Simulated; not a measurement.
# BaCoSO: the effect of starting spin order

BaCoSO:

```xyz
8
Lattice="2.0177 -6.4569 0.0000 2.0177 6.4569 0.0000 0.0000 0.0000 6.1795" Properties=species:S:1:pos:R:3 pbc="T T T"
Ba    2.0177    1.4673    4.6347
Ba    2.0177   -1.4673    1.5449
Co    2.0177    5.2383    4.6347
Co    2.0177   -5.2383    1.5449
S     2.0177   -2.4592    4.6347
S     2.0177    2.4592    1.5449
O     0.0000    0.0000    0.0000
O     0.0000    0.0000    3.0898
```

The cell is a database's computed one.

Alike in all runs:

- Program: an electronic-structure code
- Task: single point
- Functional: PBEsol
- Potentials or basis: built-in PAW
- Cutoff: 420 eV (not typed: the program's choice for these potentials)
- k mesh: 7 × 7 × 5
- Occupations: fermi-dirac, width 0.05 eV

Task: One run gave: energy over the lowest run 121.3 meV/atom; final net moment 0.00 μB; final largest site moment 0.00 μB. Which starting spin order did it use?
A. spin off
B. ferri
C. afm
D. random

Result: A.

```tsv
starting spin order	spin	starting moments	energy over the lowest run (meV/atom)	final net moment (μB)	final largest site moment (μB)
spin off	no spin polarisation	-	121.3	0.00	0.00
afm	collinear spin, antiferromagnetic start	[0.0, 0.0, 2.0, -2.0, 0.0, 0.0, 0.0, 0.0] μB	0.0	0.00	2.01
ferri	collinear spin, ferrimagnetic start	[0.0, 0.0, 2.0, -1.0, 0.0, 0.0, 0.0, 0.0] μB	0.0	0.00	2.01
random	collinear spin, random start	[0.0, 0.0, 1.67, 2.04, 0.0, 0.0, 0.0, 0.0] μB	0.0	0.00	2.01
```

Caveats: the starting moments weren't kept (some runs).

Timing: 4 timed runs behind this (PBEsol single point; inputs of 8 atoms) needed 9.3 to 81 s of wall time each, on 4 threads of Arm Neoverse V1. Launch command: `dft run input.yaml --threads 4 --pin off --max-ram 11264MiB --backend cpu --events-out ev --progress --plain --runs-dir out`. The hosts were shared with other jobs. The program was a development build.
